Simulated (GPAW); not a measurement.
# GaSe (R3m) in GPAW: a series of runs, part 2 of 2

GPAW 26.7.0. The steps go on from the part before.

**4. Optical spectrum, LDA**

run.py reads:

```python
from ase.dft.bandgap import bandgap
from ase.io import read, write
from gpaw import GPAW, PW
from gpaw.response.df import DielectricFunction

atoms = read('POSCAR')

calc = GPAW(mode=PW(400),
            xc='LDA',
            kpts={'size': (7, 7, 7), 'gamma': True},
            occupations={'name': 'fermi-dirac', 'width': 0.001},
            nbands=20,
            convergence={'density': 1e-06},
            maxiter=150,
            txt='gpaw.txt')
atoms.calc = calc
energy = atoms.get_potential_energy()
calc.write('gs.gpw')
write('result.traj', atoms)
print(f'Energy: {energy:.6f} eV')
print('Fermi level:', round(calc.get_fermi_level(), 4), 'eV')
print(f'Gap: {bandgap(calc)[0]:.4f} eV, direct: {bandgap(calc, direct=True)[0]:.4f} eV')

dense = calc.fixed_density(kpts={'size': (8, 8, 8), 'gamma': True},
                           nbands=55, convergence={'bands': 49, 'eigenstates': 1e-7},
                           update_fermi_level=True, txt='dense.txt')
dense.write('dense.gpw', mode='all')

df = DielectricFunction('dense.gpw', frequencies={'type': 'nonlinear', 'domega0': 0.05, 'omega2': 10},
                        eta=0.1, ecut=50, nbands=49, eshift=1, intraband=False, txt='df.txt')
for direction in ['x', 'z']:
    df.get_dielectric_function(xc='RPA', direction=direction, filename=f'df_{direction}.csv')
    e0, e = df.get_macroscopic_dielectric_constant(xc='RPA', direction=direction)
    print(f'{direction}: static eps {e0:.4f} without, {e:.4f} with local fields')
```

POSCAR reads:

```
GaSe
1.0
    1.8870902652      1.0895120726      8.7046986292
   -1.8870902652      1.0895120726      8.7046986292
    0.0000000000     -2.1790241452      8.7046986292
Se Ga
2 2
Direct
    0.5759746700      0.5759746700      0.5759746700
    0.7576723700      0.7576723700      0.7576723700
    0.9535395200      0.9535395200      0.9535395200
    0.0468134400      0.0468134400      0.0468134400
```

Potentials or basis: the program's PAW data sets (release 1.2.1) made for this functional, pw.

Launch:

```
> OMP_NUM_THREADS=1 python run.py
```

gpaw.txt:

```text
__  _  _
 | _ |_)|_||  |
 |__||  | ||/\| - 26.7.0

Input parameters:
  mode=PW(ecut=400.0),
  convergence={'density': 1e-06},
  kpts=MonkhorstPack(size=(7, 7, 7), gamma=True),
  maxiter=150,
  nbands=20,
  occupations=Occupations(name='fermi-dirac', width=0.001),
  xc=XC(name='LDA')

Diagonalizing LCAO Hamiltonian
Converting LCAO to pw mode

       Ga

       Se

       Se

       Ga

Atoms  # Å, Bohr magnetons
|   | symbol |         x |        y |         z |    initial magnetic moments |
|---|--------|-----------|----------|-----------|-----------------------------|
| 0 |     Se |  0.000000 | 0.000000 | 15.041058 | ( 0.0000,  0.0000,  0.0000) |
| 1 |     Se | -0.000000 | 0.000000 | 19.785929 | ( 0.0000,  0.0000,  0.0000) |
| 2 |     Ga |  0.000000 | 0.000000 | 24.900822 | ( 0.0000,  0.0000,  0.0000) |
| 3 |     Ga | -0.000000 | 0.000000 |  1.222491 | ( 0.0000,  0.0000,  0.0000) |

Unit cell  # Å
| periodic |         x |         y |        z |  lengths |    angles |
|----------|-----------|-----------|----------|----------|-----------|
|      yes |  1.887090 |  1.089512 | 8.704699 | 8.973289 | 24.279965 |
|      yes | -1.887090 |  1.089512 | 8.704699 | 8.973289 | 24.279965 |
|      yes |  0.000000 | -2.179024 | 8.704699 | 8.973289 | 24.279965 |

Number of symmetries: 6
Symmetry operations  # r_c * U_cc + t_c -> r_c
|   | kind |            matrix            |
|---|------|------------------------------|
| 0 |  E   |  1, 0, 0,  0, 1, 0,  0, 0, 1 |
| 1 |  σ   |  1, 0, 0,  0, 0, 1,  0, 1, 0 |
| 2 |  σ   |  0, 1, 0,  1, 0, 0,  0, 0, 1 |
| 3 |  C3  |  0, 1, 0,  0, 0, 1,  1, 0, 0 |
| 4 |  C3  |  0, 0, 1,  1, 0, 0,  0, 1, 0 |
| 5 |  σ   |  0, 0, 1,  0, 1, 0,  1, 0, 0 |

BZ-sampling:
  Number of BZ points: 343
  Number of IBZ points: 44

  Monkhorst-Pack size: [7, 7, 7]
  Monkhorst-Pack shift: [0, 0, 0]

K-points  # in reciprocal-cell coordinates
|     |                                coordinates |     weight |
|-----|--------------------------------------------|------------|
|   0 | (  0.00000000,   0.00000000,   0.00000000) | 0.00291545 |
|   1 | (  0.14285714,   0.00000000,  -0.14285714) | 0.01749271 |
|   2 | (  0.14285714,   0.00000000,   0.00000000) | 0.01749271 |
|   3 | (  0.14285714,   0.14285714,  -0.14285714) | 0.01749271 |
|   4 | (  0.14285714,   0.14285714,   0.00000000) | 0.01749271 |
|   5 | (  0.14285714,   0.14285714,   0.14285714) | 0.00583090 |
|   6 | (  0.28571429,  -0.14285714,  -0.14285714) | 0.01749271 |
|   7 | (  0.28571429,   0.00000000,  -0.28571429) | 0.01749271 |
|   8 | (  0.28571429,   0.00000000,  -0.14285714) | 0.03498542 |
|   9 | (  0.28571429,   0.00000000,   0.00000000) | 0.01749271 |
| ... |                                            |            |
|  43 | (  0.42857143,   0.42857143,   0.42857143) | 0.00583090 |

Plane wave coefficients: 1962
Cutoff: 400.0 eV

Spin-components: 1 (collinear spins)
Bands:           20
Projectors:      20
Spin-degeneracy: 2
Datatype:        complex128

Parallelization:
  kpt:    1
  domain: 1
  band:   1

Density:
  Valence electrons: 18.0
  Components: 1
  Grid points: [42 42 42]
  Charge: 0.0  # |e|

Potential:
  Grid points: [42 42 42]

species:
  Se:
    name:    Selenium
    Z:       34.0
    valence: 6
    core:    28
    charge:  0.0  # [|e|]
    compensation charges:
      type: gauss
      rc: 0.27  # [Å]
      lmax: 2
    cutoffs:
      filter: 1.77  # [Å]
      core: 2.67  # [Å]
    projectors
    | kind |    occ | energy [eV] | rcut [Å] |
    |------|--------|-------------|----------|
    |   4s |  2.000 |     -17.472 |    0.847 |
    |   4p |  4.000 |      -6.656 |    1.005 |
    |    s |        |       9.739 |    0.847 |
    |    p |        |      20.555 |    1.005 |
    |    d |        |       0.000 |    0.847 |

    Using partial waves for Se as LCAO basis

  Ga:
    name:    Gallium
    Z:       31.0
    valence: 3
    core:    28
    charge:  0.0  # [|e|]
    compensation charges:
      type: gauss
      rc: 0.37  # [Å]
      lmax: 2
    cutoffs:
      filter: 2.06  # [Å]
      core: 4.17  # [Å]
    projectors
    | kind |    occ | energy [eV] | rcut [Å] |
    |------|--------|-------------|----------|
    |   4s |  2.000 |      -9.167 |    1.164 |
    |   4p |  1.000 |      -2.734 |    1.164 |
    |    s |        |      18.045 |    1.164 |
    |    p |        |      24.478 |    1.164 |
    |    d |        |       0.000 |    1.164 |

    Using partial waves for Ga as LCAO basis

Reference energy: -237650.459487  # eV

eigensolver:
  PPCG
  Converge bands: occupied
  niter=2

density mixing:
  MSR1-Mixer
  Pratt-step length: 0.05
  Maximum mixing coefficient: 0.75
  Old densities: 10
  SVD Regularization: 0.005
  Good broyden scale: 1.0
  Trust region scale: 1.0
  Backstep threshold: 4.0
  History deletion threshold: 6.0
  Fourier metric: weight=20.0, sigma=0.015

occupation numbers:
  Fermi-Dirac:
    width: 0.0010  # eV

poisson solver:
  ecut: 3200.0  # eV

xc functional:
  name: None

convergence criteria:
- Maximum integral of absolute [dens]ity change: 1e-06 electrons / valence electron
- Maximum [total energy] change in last 3 cyles: 0.0005 eV / valence electron
- Maximum integral of absolute [eigenst]ate change: 4e-08 eV^2 / valence electron
maximum number of iterations: 150

SCF iterations
|iter     | |      energy | eigst |  dens |
|---------|-|-------------|-------|-------|
|iter:   1| |  -17.818814 | -0.52 |       |
|iter:   2| |  -17.788995 | -2.38 | -0.99 |
|iter:   3| |  -17.653807 | -2.31 | -1.02 |
|iter:   4| |  -17.662803 | -2.43 | -1.49 |
|iter:   5| |  -17.599562 | -3.00 | -1.53 |
|iter:   6| |  -17.599547 | -4.65 | -2.34 |
|iter:   7| |  -17.599557c| -5.73 | -2.88 |
|iter:   8| |  -17.599558c| -6.56 | -3.63 |
|iter:   9| |  -17.599558c| -7.44c| -4.13 |
|iter:  10| |  -17.599558c| -7.71c| -4.54 |
|iter:  11| |  -17.599558c| -8.16c| -5.33 |
|iter:  12| |  -17.599558c| -8.42c| -5.94 |
|iter:  13| |  -17.599558c| -8.64c| -6.47c|

Converged in 13 steps
Energy contributions relative to reference atoms: (reference = -237650.459487)

Energy contributions:
  Kinetic:          40.157538
  Coulomb:         -36.618342
  Zero:             -0.072305
  External:          0.000000
  Xc:              -21.066449
  Entropy:          -0.000000
  Spinorbit:         0.000000
  ----------------------------
  Free energy:     -17.599558
  Extrapolated:    -17.599558

dipole moment: (-0.000000, 0.000000, 20.482790)  # |e|*Ang

Fermi level: 3.629
Eigenvalues  # (at kpt = [0.000, 0.000, 0.000])
| band index |      eig [eV] | occ [0-2] |
|------------|---------------|-----------|
|          0 |       -10.704 |     2.000 |
|          1 |       -10.500 |     2.000 |
|          2 |        -3.442 |     2.000 |
|          3 |        -0.409 |     2.000 |
|          4 |         2.096 |     2.000 |
|          5 |         2.096 |     2.000 |
[... 9 lines left out ...]
|         15 |         9.564 |     0.000 |
|         16 |         9.994 |     0.000 |
|        ... |               |           |
|         19 |        12.996 |     0.000 |

Gap: 1.231 eV
Transition (v -> c):
  (s=0, k=37, n=8, [0.43, 0.43, -0.43]) -> (s=0, k=43, n=9, [0.43, 0.43, 0.43])
Direct/indirect transitions are different
Direct gap: 1.246 eV
Transition at: (s=0, k=43, n=8, [0.43, 0.43, 0.43])
# Writing to gs.gpw (mode='')
```

It took 13 min on 1 thread of Arm Neoverse V1, shared host; peak memory 0.64 GiB.

Results:

```
Free energy            : -17.5996 eV
Band gap on the k mesh : 1.23 eV, indirect (least direct gap 1.25 eV)
```

Dielectric function (mean over the directions given):
| energy (eV) | real part | imaginary part |
| --- | --- | --- |
| 0.25 | 5.65 | 0.01 |
| 1.15 | 5.87 | 0.04 |
| 2.18 | 6.48 | 0.36 |
| 3.17 | 7.88 | 2.13 |
| 4.16 | 10.71 | 2.83 |
| 5.16 | 6.30 | 14.37 |
| 6.15 | 2.51 | 8.05 |
| 7.12 | 1.45 | 5.14 |
| 8.16 | 0.13 | 4.77 |
| 9.18 | -1.16 | 3.77 |
| 10.06 | -1.84 | 2.14 |
| 11.09 | -0.76 | 1.75 |
| 12.08 | -1.09 | 1.51 |
| 13.00 | -0.75 | 1.18 |
| 14.10 | -0.61 | 0.82 |
| 15.13 | -0.29 | 0.59 |
| 16.21 | -0.05 | 0.44 |
| 17.36 | 0.11 | 0.40 |
| 18.58 | 0.22 | 0.30 |
| 19.87 | 0.30 | 0.29 |

Caveat: with so narrow a direct gap the onset needs a denser k mesh; the long-wavelength limit can be off by a per cent or two; spectra need much finer meshes, so this one isn't converged; independent-particle spectra lack excitons; the program warned that so skewed a cell can give wrong results.
